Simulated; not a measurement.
# SnSe2 (P-3m1): a series of runs

One crystal, SnSe2, is run at these levels: BLYP, PBE, revPBE+D3(BJ); tasks: relaxation of cell and atoms, single point.

Everything below comes from runs of the program. Logs are shortened: lines on timing, memory, paths and dates and some standing lists are left out, and cuts for length are marked.

### 1 The structure

Symmetry: P-3m1, No. 164, trigonal system. The conventional cell has a = 3.811 Å, b = 3.811 Å, c = 6.136 Å, α = 90.00°, β = 90.00°, γ = 120.00°. Sn (site symmetry -3m) has 6 Se at 2.68 Å as nearest neighbours. Se (site symmetry 3m) is surrounded by 3 Sn at 2.68 Å.

### 2 Relaxation of cell and atoms, BLYP

File input.yaml:

```yaml
crystal:
  lattice:
    - [3.811, 0.0, 0.0]
    - [-1.9055, 3.3004228138, 0.0]
    - [0.0, 0.0, 6.136]
  atoms:
    - { symbol: Sn, position: [0.0, 0.0, 0.0] }
    - { symbol: Se, position: [0.6666666667, 0.3333333333, 0.751] }
    - { symbol: Se, position: [0.3333333333, 0.6666666667, 0.249] }
hamiltonian:
  xc: blyp
  pseudopotentials: { kind: paw }
kpoints:
  mp_grid: { grid: [8, 8, 5] }
scf:
  occupations: { method: fermi_dirac, width: 0.05 }
output:
  forces: true
  stress: true
relax:
  f_tol: 0.01
  max_steps: 40
  cell: { stress_tol: 0.05 }
```

Potentials or basis: built-in PAW.

Launch:

```
$ dft run input.yaml --threads 2 --pin off --max-ram 5632MiB --backend cpu --events-out ev --progress --plain --runs-dir out
```

What it wrote:

```text
Warning: RAYON_NUM_THREADS=2 ignored (pool sized by the plan → 2); use --threads N
Engine: dft, x86_64-unknown-linux-gnu
Pseudopotentials: kind: paw
Pseudopotential: Sn, paw, valence charge 14, recommended cutoff 420 eV (normal), Sn.paw
Pseudopotential: Se, paw, valence charge 16, recommended cutoff 420 eV (normal), Se.paw
Functional definition: BLYP
  parameter beta = 0.0042
  parameter a = 0.04918
  parameter b = 0.132
  parameter c = 0.2533
  parameter d = 0.349
  exchange = b88_x(beta = beta)
  correlation = lyp_c(a = a, b = b, c = c, d = d)
Crystal: 3 atoms, lattice volume = 77.178 Å³
Basis set: ecut = 420 eV, 1485 PW (Γ), exchange–correlation on 54×54×90 points (8 copies of the dense FFT grid, shifted against one another)
Bands: 28, of which v1, the nominal top of the filled ones, is band 23 counted from 1 (22 counted from 0)
Symmetry: 12 space group operations
Space group: P-3m1 (ITA 164), of the structure as read, at distance tolerance 4.3e-5 Å
k-points: 40 of 320
Non-local potential: Sn, projectors of the file, l = 0: 2, l = 1: 2, l = 2: 2, l = 3: 2
Non-local potential: Se, projectors of the file, l = 0: 2, l = 1: 2, l = 2: 3, l = 3: 1
PAW form: soft (Blöchl's): semilocal exchange-correlation on the pseudo side does not see the compensation charge
PAW frozen core: Sn, regenerated for the run's functional, and the local potential with it (the file was generated under x = pbe(κ = 0.804, μ = 0.2195149727645171), c = pbe(β = 0.06672455060314922))
PAW frozen core: Se, regenerated for the run's functional, and the local potential with it (the file was generated under x = pbe(κ = 0.804, μ = 0.2195149727645171), c = pbe(β = 0.06672455060314922))
PAW one-centre angular grid: Sn, 590 points (default); XC on 64 Gauss nodes
PAW one-centre angular grid: Se, 590 points (default); XC on 64 Gauss nodes
Initial density: superposition of atomic densities (neutral atoms: chi_scale 0, normalization atom), corrected by the library's trained network
Initial wavefunctions: pseudopotential atomic-orbital guess
Functional: x = b88, c = lyp
SCF iter   1: F=—  HF=-17001.478713 eV  |F-HF|=—  |Δ(HF+E_count)|=         —  Δρ=7.09e-3  dr2=5.68e-2  ethr=1.77e-3  ⟨swp⟩=6.5  Hψ=5001  notcnv=0
preconditioner: auto → Resta (q_TF=auto, 2.503 Å⁻¹)  ε∞=2.7  [insulator: Δε(μ)=0.870 eV  Ē_g=16.313 eV  σ=0.050 eV  W_gap=1.00  n_scr=22 (ndim 8)  ℏωp=21.6 eV  f_vac=0.080  D(μ)=0.00/eV (n_scr^D=0)  ε∞_Penn≈2.7]
SCF iter   2: F=—  HF=-17001.462320 eV  |F-HF|=—  |Δ(HF+E_count)|=   1.64e-2  Δρ=2.77e-3  dr2=6.19e-3  ethr=1.24e-4  ⟨swp⟩=2.0  Hψ=1722  notcnv=0  defer=18
SCF iter   3: F=—  HF=-17001.460337 eV  |F-HF|=—  |Δ(HF+E_count)|=   1.98e-3  Δρ=9.95e-4  dr2=1.02e-3  ethr=1.35e-5  ⟨swp⟩=2.5  Hψ=2025  notcnv=0  defer=18
SCF iter   4: F=—  HF=-17001.460092 eV  |F-HF|=—  |Δ(HF+E_count)|=   2.45e-4  Δρ=2.50e-4  dr2=6.15e-5  ethr=2.21e-6  ⟨swp⟩=2.0  Hψ=1422  notcnv=0  defer=18
SCF iter   5: F=—  HF=-17001.460085 eV  |F-HF|=—  |Δ(HF+E_count)|=   6.68e-6  Δρ=7.54e-5  dr2=3.99e-6  ethr=1.34e-7  ⟨swp⟩=2.0  Hψ=2008  notcnv=0  defer=18
SCF iter   6: F=—  HF=-17001.460088 eV  |F-HF|=—  |Δ(HF+E_count)|=   2.54e-6  Δρ=1.90e-5  dr2=2.32e-7  ethr=8.68e-9  ⟨swp⟩=2.0  Hψ=2021  notcnv=0  defer=18
SCF iter   7: F=-17001.460088 eV  HF=-17001.460088 eV  |F-HF|=3.14e-9  |Δ(HF+E_count)|=   2.83e-7  Δρ=4.16e-6  dr2=1.20e-8  ethr=2.17e-10  ⟨swp⟩=4.8  Hψ=3714  notcnv=0
SCF 1 converged in 7 iterations: F = -17001.460088 eV  dr2 = 1.20e-8
relax step   1: F+E_penalty+E_count = -17001.46008788 eV  Δ(F+E_penalty+E_count) = +0.000e0 eV  max|allowed force component| = 1.055e0 eV/Å  Δτ_max = 0.0000 Å  P = +9.620 GPa  Ω = 77.178 Å³  (7 SCF iters, dr2 threshold 1.00e-7 eV, accepted)
[... 13 lines left out ...]
relax step  17: F+E_penalty+E_count = -17001.83622532 eV  Δ(F+E_penalty+E_count) = -4.266e-3 eV  max|allowed force component| = 2.139e-3 eV/Å  Δτ_max = 0.0000 Å  P = +0.028 GPa  Ω = 113.048 Å³  stress off target by 1.04e-1 GPa  SCF on the basis re-selected at this cell (its energy is not comparable with the rows above)  (10 SCF iters)
[... 13 lines left out ...]
relax step  18: F+E_penalty+E_count = -17001.83757796 eV  Δ(F+E_penalty+E_count) = -1.353e-3 eV  max|allowed force component| = 7.836e-3 eV/Å  Δτ_max = 0.0267 Å  P = +0.073 GPa  Ω = 115.482 Å³  energy of the carried Pulay correction = -3.135e-4 eV  (7 SCF iters, dr2 threshold 2.71e-8 eV, accepted)
[... 19 lines left out ...]
relax step  25: F+E_penalty+E_count = -17001.84292950 eV  Δ(F+E_penalty+E_count) = -2.672e-3 eV  max|allowed force component| = 2.507e-3 eV/Å  Δτ_max = 0.0000 Å  P = -0.002 GPa  Ω = 127.035 Å³  stress off target by 3.62e-2 GPa  SCF on the basis re-selected at this cell (its energy is not comparable with the rows above)  (10 SCF iters)
basis re-selected at this cell: Δ(F+E_penalty+E_count) = -2.672e-3 eV, ΔP = +0.005 GPa vs the last step (what re-selecting the basis moved, of the pressure what is left beyond the Pulay correction that the steps carried, after the strain that the cell walked since its last selection, with what the two solves' SCF thresholds leave and, on support functions, any second-order correction that the steps lacked; it is no measure of the basis error at this ecutwfc). The dense FFT grid was sized anew with the basis: this SCF ran on 27×27×64 points, the steps before it on 27×27×60, so part of this shift can come from that change (see relax.cell in the input reference). This SCF's stress stands 3.62e-2 GPa from its target on what of the cell is left free (relax.cell.stress_tol is 5.00e-2 GPa) and its largest allowed force component is 2.51e-3 eV/Å (relax.f_tol is 1.00e-2 eV/Å): within both
SCF converged after 10 iterations
Free energy (F): -17001.842929 eV
Harris-Foulkes:  -17001.842929 eV  (|F-HF|=6.18e-11)
Internal energy: -17001.842833 eV  (E = F + TS)
E sigma→0 (E₀):  -17001.842881 eV
Entropy (-TS):   -0.000096 eV (-0.032 meV/atom)
Fermi energy:    3.081304 eV
--- Per-component energies (eV) ---
  E_band       = -1091.309613
  E_kinetic    = 423.631793
  E_local      = -10486.037223  (includes V_loc(G=0)·N_el)
  E_nonlocal   = -1229.294442
  E_hartree    = 5201.841376
  E_xc         = -583.722221
  E_vxc        = -283.225435  (∫ρ·V_xc dr)
  E_paw        = -8006.924830  (= ΣΔE_a)
  E_vpaw       = 79.934511  (= ΣTr[D̂ρ^β])
  E_aug_tail   = -0.001220  (compensation charges beyond the density's cutoff)
  E_ewald      = -2321.732498
  E_core_change = 0.396433  (= ΣΔE_core)
  E_smearing   = -0.000096  (= −TS)
  E_closure    = 0.000000  (closes the sum)
  Σ components = -17001.842929   (vs F -17001.842929, Δ=0.00e0)
--- Forces (eV/Å), atoms counted from 1 ---
  atom   1  Sn     0.00000000    -0.00000000     0.00000000
  atom   2  Se    -0.00000000    -0.00000000     0.00250739
  atom   3  Se    -0.00000000     0.00000000    -0.00250739
  max |Σ_I F_I| component: 9.25e-18 eV/Å
--- Stress (GPa, compression-positive) ---
       -0.020802       0.000000      -0.000000
        0.000000      -0.020802      -0.000000
       -0.000000      -0.000000       0.036154
  P = ⅓ Tr σ = -0.0018 GPa (-0.018 kbar)
--- Relaxed structure (22 steps of the walk, 22 accepted, 3 SCFs on fresh bases) ---
  F+E_penalty+E_count = -17001.84292950 eV   max|allowed force component| = 2.507e-3 eV/Å   (the final SCF, on the basis selected at the relaxed cell)
  cell:  # Å, volume = 127.0353 Å³
    - [3.9795585757004175, -2.3840250717402378e-32, 2.705398902538103e-16]
    - [-1.9897792878502087, 3.4463988224047797, -1.3526994512690515e-16]
    - [4.355898101818518e-16, 4.931076050240165e-32, 9.262410225894879]
  atoms:
    - { symbol: Sn, position: [8.885108534262339e-34, -2.2125905632180322e-34, 3.7694990786110534e-19] }
    - { symbol: Se, position: [0.6666666666666664, 0.33333333333333326, 0.8269723596728842] }
    - { symbol: Se, position: [0.33333333333333326, 0.6666666666666665, 0.17302764032711582] }
```

Run time: 4.6 min. Hardware: 2 threads of Intel Xeon at 2.50GHz (Skylake/Cascade Lake), shared host; peak memory 0.49 GiB.

Results:

```yaml
Free_energy: -17001.8429 eV
Relaxed_volume: 42.35 Å³/atom
Relaxed_cell: a = 3.980 Å, b = 3.980 Å, c = 9.262 Å, α = 90.00°, β = 90.00°, γ = 120.00°
Space_group_after_relaxing_to_0.05_Å: P-3m1 (No. 164)
Energy_gained_by_relaxing: 127.6 meV/atom
Ionic_steps: 25
Pressure_after_relaxing: 0.0 GPa
Band_gap_on_the_k_mesh: 0.72 eV
```

Forces in eV/Å, atoms in the order of the input:
```
Sn   0.000  0.000  0.000
Se   0.000  0.000  0.003
Se   0.000  0.000 -0.003
```

Step by step:
```
step  energy change (eV)  largest force (eV/Å)  volume (Å³)
   1              0.0000                1.0548        77.18
   2             -0.1819                0.9287        88.88
   3             -0.2856                0.1402        95.00
   4             -0.3269                0.0001        92.72
   5             -0.3406                0.0073        93.04
   6             -0.3457                0.0185        94.90
   7             -0.3494                0.0130        98.74
   8             -0.3495                0.0027        98.65
   9             -0.3591                0.0067        98.65
  10             -0.3639                0.0019       101.73
  11             -0.3684                0.0189       105.58
  12             -0.3701                0.0181       107.78
  13             -0.3705                0.0915       112.49
  14             -0.3719                0.0006       112.62
  15             -0.3718                0.0030       113.32
  16             -0.3719                0.0001       113.05
  17             -0.3761                0.0021       113.05
  18             -0.3775                0.0078       115.48
  19             -0.3790                0.0290       119.52
  20             -0.3800                0.0317       123.62
  21             -0.3800                0.0181       127.64
  22             -0.3799                0.0177       127.90
  23             -0.3801                0.0000       127.47
  24             -0.3802                0.0007       127.04
  25             -0.3828                0.0025       127.04
```

Final structure:
```
CELL_PARAMETERS angstrom
3.97956 0.00000 0.00000
-1.98978 3.44640 0.00000
0.00000 0.00000 9.26241
ATOMIC_POSITIONS crystal
Sn 0.00000 0.00000 0.00000
Se 0.66667 0.33333 0.82697
Se 0.33333 0.66667 0.17303
```

Caveat: the volume moved by over 15 %; odd divisions of the mesh miss points on the zone boundary, where band edges often lie, so the gap on the mesh can be too wide; the plane-wave basis is chosen anew once the cell has moved, so the energies of steps on either side of that aren't comparable; spin-orbit coupling is left out, which moves the levels of the heavy elements; this functional lacks dispersion, which binds the layers, so the pressure and a relaxed spacing across them are unreliable, and here the layers came unbound; the volume moved by +65 % from the deposited cell, more than functionals usually miss; the PAW data sets come from PBE, with cores solved anew for the run's functional, which leaves a small shift of forces and pressure. A k mesh can miss the band edges.

### 3 Single point, PBE

Changes to input.yaml since step 2:

```diff
@@ -10,3 +10,3 @@
 hamiltonian:
-  xc: blyp
+  xc: pbe
   pseudopotentials: { kind: paw }
@@ -15,3 +15,3 @@
 scf:
-  occupations: { method: fermi_dirac, width: 0.05 }
+  occupations: { method: gaussian, width: 0.012 }
 output:
@@ -19,5 +19,2 @@
   stress: true
-relax:
-  f_tol: 0.01
-  max_steps: 40
-  cell: { stress_tol: 0.05 }
+  eigenvalues: true
```

Potentials or basis: built-in PAW.

Launch:

```
$ dft run input.yaml --threads 2 --pin off --max-ram 5632MiB --backend cpu --events-out ev --progress --plain --runs-dir out
```

Wall time 12 s (2 threads of Intel Xeon at 2.50GHz (Skylake/Cascade Lake), shared host); peak memory 0.42 GiB.

The run converged. Its results:

| Property | Result |
| --- | --- |
| Free energy | -16963.2730 eV |
| Pressure | 5.5 GPa |
| Largest force | 0.787 eV/Å |
| Band gap on the k mesh | 0.81 eV, indirect (least direct gap 1.10 eV) |

Forces on the atoms (eV/Å):
```
Sn   0.000  0.000  0.000
Se   0.000  0.000 -0.787
Se   0.000  0.000  0.787
```

Stress tensor (GPa, compression positive):
```
5.04 0.00 0.00
0.00 5.04 0.00
0.00 0.00 6.53
```

Levels at points of the mesh, in eV from the valence-band top:
```
            k point  band 20  band 21  band 22  band 23  band 24  band 25  band 26  band 27
 (0.00, 0.00, 0.00)    -0.70    -0.39    -0.39    -0.01     1.10     2.95     4.65     4.65
(0.00, -0.50, 0.00)    -2.91    -2.68    -1.20    -0.31     1.16     3.80     5.46     5.49
```

Caveat: odd divisions of the mesh miss points on the zone boundary, where band edges often lie, so the gap on the mesh can be too wide; spin-orbit coupling is left out, which moves the levels of the heavy elements; this functional lacks dispersion, which binds the layers, so the pressure and a relaxed spacing across them are unreliable. A k mesh can miss the band edges.

### 4 Relaxation of cell and atoms, revPBE+D3(BJ)

Changes to input.yaml since step 3:

```diff
@@ -10,4 +10,5 @@
 hamiltonian:
-  xc: pbe
+  xc: revpbe
   pseudopotentials: { kind: paw }
+  dispersion: d3bj
 kpoints:
@@ -15,3 +16,3 @@
 scf:
-  occupations: { method: gaussian, width: 0.012 }
+  occupations: { method: fermi_dirac, width: 0.05 }
 output:
@@ -19,2 +20,5 @@
   stress: true
-  eigenvalues: true
+relax:
+  f_tol: 0.01
+  max_steps: 40
+  cell: { stress_tol: 0.05 }
```

Launch:

```
$ dft run input.yaml --threads 2 --pin off --max-ram 5632MiB --backend cpu --events-out ev --progress --plain --runs-dir out
```

It took 66 s on 2 threads of Intel Xeon at 2.50GHz (Skylake/Cascade Lake), shared host; peak memory 0.44 GiB.

The run converged. Its results:

* Free energy: -16980.0912 eV
* Relaxed volume: 24.77 Å³/atom
* Relaxed cell: a = 3.826 Å, b = 3.826 Å, c = 5.862 Å, α = 90.00°, β = 90.00°, γ = 120.00°
* Space group after relaxing (to 0.05 Å): P-3m1 (No. 164)
* Energy gained by relaxing: 27.3 meV/atom
* Ionic steps: 6
* Pressure after relaxing: 0.0 GPa

Step by step:
| step | energy change (eV) | largest force (eV/Å) | volume (Å³) |
| --- | --- | --- | --- |
| 1 | 0.0000 | 0.8435 | 77.18 |
| 2 | -0.0730 | 0.0108 | 76.39 |
| 3 | -0.0813 | 0.0000 | 74.33 |
| 4 | -0.0823 | 0.0019 | 74.16 |
| 5 | -0.0823 | 0.0013 | 74.30 |
| 6 | -0.0818 | 0.0015 | 74.30 |

Final structure:
```yaml
crystal:
  lattice:
    - [3.82571, 0.00000, 0.00000]
    - [-1.91285, 3.31316, 0.00000]
    - [0.00000, 0.00000, 5.86188]
  atoms:
    - { symbol: Sn, position: [0.00000, 0.00000, 0.00000] }
    - { symbol: Se, position: [0.66667, 0.33333, 0.72830] }
    - { symbol: Se, position: [0.33333, 0.66667, 0.27170] }
```

Caveat: the plane-wave basis is chosen anew once the cell has moved, so the energies of steps on either side of that aren't comparable; the PAW data sets come from PBE, with cores solved anew for the run's functional, which leaves a small shift of forces and pressure.

### 5 Overview

```tsv
task	level	cell	smearing	gap on the mesh (eV)	pressure (GPa)	relaxed volume (Å³/atom)
relaxation of cell and atoms	BLYP	relaxed	fermi-dirac 0.05 eV	0.72	0.0	42.35
single point	PBE	as given	gaussian 0.012 eV	0.81	5.5	-
relaxation of cell and atoms	revPBE+D3(BJ)	relaxed	fermi-dirac 0.05 eV	-	0.0	24.77
```

Alike in all rows: potentials or basis built-in PAW; no spin polarisation; k mesh 8 × 8 × 5; cutoff (eV) 420.

Caveats: odd divisions of the mesh miss points on the zone boundary, where band edges often lie, so the gap on the mesh can be too wide (some runs); the plane-wave basis is chosen anew once the cell has moved, so the energies of steps on either side of that aren't comparable (some runs); spin-orbit coupling is left out, which moves the levels of the heavy elements (some runs); the PAW data sets come from PBE, with cores solved anew for the run's functional, which leaves a small shift of forces and pressure (some runs); the volume moved by over 15 % (some runs); this functional lacks dispersion, which binds the layers, so the pressure and a relaxed spacing across them are unreliable, and here the layers came unbound (some runs); the volume moved by +65 % from the deposited cell, more than functionals usually miss (some runs).

Absolute energies hang on the potentials; compare differences alone.
